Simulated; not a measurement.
# Notes on Rb2PbCl6

```
Rb Cl Pb
1.0
     0.00000    5.09470    5.09470
     5.09470    0.00000    5.09470
     5.09470    5.09470    0.00000
Rb Cl Pb
2 6 1
Direct
  0.25000 0.25000 0.25000
  0.75000 0.75000 0.75000
  0.76000 0.24000 0.24000
  0.24000 0.76000 0.24000
  0.24000 0.76000 0.76000
  0.76000 0.24000 0.76000
  0.24000 0.24000 0.76000
  0.76000 0.76000 0.24000
  0.00000 0.00000 0.00000
```

Level: r2SCAN, no spin polarisation; 500 eV; 5×5×5 Γ-centred mesh; methfessel-paxton occupations (width 0.0135 eV); the program, fixed geometry.

Q: Is there a gap, and of what kind?

A: The gap is 2.36 eV, direct at the points sampled.

Q: What do density and ELF say about some of the short contacts?

A: Cl–Pb at 2.45 Å: least valence density 0.55 e/Å³ and ELF 0.35 there. Rb–Cl at 3.60 Å: least valence density 0.04 e/Å³ and ELF 0.02 there, a closed-shell (ionic or weak) contact. These are pseudo-fields; inside the PAW spheres they differ from the all-electron ones.

Q: Which orbitals make up the band edges?

A: Within 0.7 eV of the edges, the states project mainly on Cl p (99 %) below the gap and on Cl p (57 %) and Pb s (37 %) above it.

Q: Which atom feels the largest force, and which way?

A: The largest is on Cl4 (and as large on other atoms): 1.12 eV/Å, components (0.00, 1.12, 0.00). It makes 180° with the line to a nearest neighbour, Pb9 at 2.45 Å, pointing away from it.

Q: Is it stable against the elements?

A: -1.53 eV an atom against the elements' usual phases (free molecules for gases, crystals otherwise, with no correction for O₂ or N₂), so it is bound against them; other compounds may still compete. Relaxing would lower it.

Origin: a database entry at a rescaled volume. 

Cost: the run behind this (9 atoms in its input) took 89 s on one thread (processor not recorded). The program was a development build.
